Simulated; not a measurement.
Superlattices of relaxed bulk Mo (Im-3m, 15.78 Å³/atom, gap on the mesh 0.00 eV) and Ti in the same structure; m/n counts planes of the exchanged element, first for Mo. Cell and atoms are relaxed, and the formation energy counts from both relaxed end members.

The calculation used DFT PBE, scalar-relativistic, plane waves, PAW.

Plane waves to 420 eV, a k mesh through Γ of 12×12×6 on the computed 6-atom cell and Gaussian smearing (0.10 eV); no spin polarisation.

Start (3/3 along [111]):

```
CELL_PARAMETERS angstrom
4.53672 0.00000 0.00000
-2.26836 3.92892 0.00000
0.00000 0.00000 5.55633
ATOMIC_POSITIONS crystal
Mo 0.00000 0.00000 0.00000
Mo 0.66667 0.33333 0.33333
Mo 0.33333 0.66667 0.16667
Ti 0.00000 0.00000 0.50000
Ti 0.66667 0.33333 0.83333
Ti 0.33333 0.66667 0.66667
```

What does the relaxation give?

The free energy falls by 15 meV/atom.

- formation energy (meV/atom): -126.6
- volume (Å³/atom): 16.00
- gap on the mesh (eV): 0

Relaxed structure:
```xyz
6
Lattice="4.5594 0.0000 0.0000 -2.2797 3.9486 0.0000 0.0000 0.0000 5.3317" Properties=species:S:1:pos:R:3 pbc="T T T"
Mo    0.0000    0.0000   -0.0250
Mo    2.2797    1.3162    1.8022
Mo    0.0000    2.6324    0.8886
Ti    0.0000    0.0000    2.6431
Ti    2.2797    1.3162    4.4659
Ti    0.0000    2.6324    3.5545
```

Small energy differences in metals hang on the k mesh (about 10 mJ/m² or 1 to 2 meV/atom on the mesh of the relaxation).

It took 93 s on 2 threads of Intel(R) Xeon(R) Platinum 8488C (Sapphire Rapids) (shared host), peak memory 0.71 GiB.